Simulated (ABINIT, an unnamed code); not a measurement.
This is a calculation of MoPt for ABINIT 10.8.3 (patched build). The cell comes from a database or a generator and needn't be the stable form of this composition.

File run.abi:

```
# Pseudopotentials
pp_dirpath "./"
pseudos "Pt.upf, Mo.upf"

# Structure
acell 5.3318145023 5.3318145022 8.5549564621
rprim
     1.0000000000     0.0000000000     0.0000000000
    -0.5000000000     0.8660254038     0.0000000000
     0.0000000000     0.0000000000     1.0000000000
ntypat 2
znucl 78 42
natom 2
typat 1 2
xred
     0.3333333333     0.6666666667     0.5000000000
     0.6666666667     0.3333333333     0.0000000000

# Plane-wave basis
ecut 42.0

# k points
kptopt 1
ngkpt 11 11 6
nshiftk 1
shiftk 0.0 0.0 0.0

# Exchange and correlation
ixc -116133

# Bands and occupations
nband 20
occopt 3
tsmear 0.05 eV

# SCF cycle
nstep 100
tolvrs 1.0e-10

# Output
iomode 3
prtwf 0
prteig 0
prtebands 0
enunit 1
prtden 1
prtvha 1
prtvclmb 1
prtpot 1
prtelf 1
```

Potentials or basis: PseudoDojo NC SR PBEsol v0.4.1 standard.

Command:

```console
$ abinit run.abi > log 2>&1
```

Q: Translate it to the unnamed code. Potentials or basis there: all-electron LAPW, scalar-relativistic.

A: As run (cutoffs and basis follow the program's own potentials, and thresholds, step limits or extra output files can differ):

input.yaml

```yaml
crystal:
  lattice:
    - [2.8214747274, 0.0, 0.0]
    - [-1.4107373637, 2.44346879, 0.0]
    - [0.0, 0.0, 4.527088]
  atoms:
    - { symbol: Pt, position: [0.3333333333, 0.6666666667, 0.5] }
    - { symbol: Mo, position: [0.6666666667, 0.3333333333, 0.0] }
kpoints:
  mp_grid: { grid: [11, 11, 6] }
scf:
  occupations: { method: fermi_dirac, width: 0.05 }
hamiltonian:
  xc: pbesol
  pseudopotentials: { kind: all_electron, lapw: { basis_error: 0.001 } }
output:
  forces: true
  stress: true
  eigenvalues: true
  populations: true
```

Potentials or basis: all-electron LAPW, scalar-relativistic.

Run with:

```console
$ dft run input.yaml --threads 1 --pin off --max-ram 3072MiB --backend cpu --events-out ev --progress --plain --runs-dir out
```

Both were run:

|  | ABINIT | unnamed code |
| --- | --- | --- |
| Pressure | -11.0 GPa | -10.9 GPa |

Where the unnamed code's input types no cutoff or centring, it takes its own default and a Γ-centred mesh.

The cell lies far from this level's equilibrium.

Pressure is positive in compression.

Wall time with 2 atoms in the input: PBEsol single point in the unnamed code, 48 s, on one thread of Arm Neoverse V2. Time covers all that its run computed. The hosts were shared, and the unnamed code was a development build.
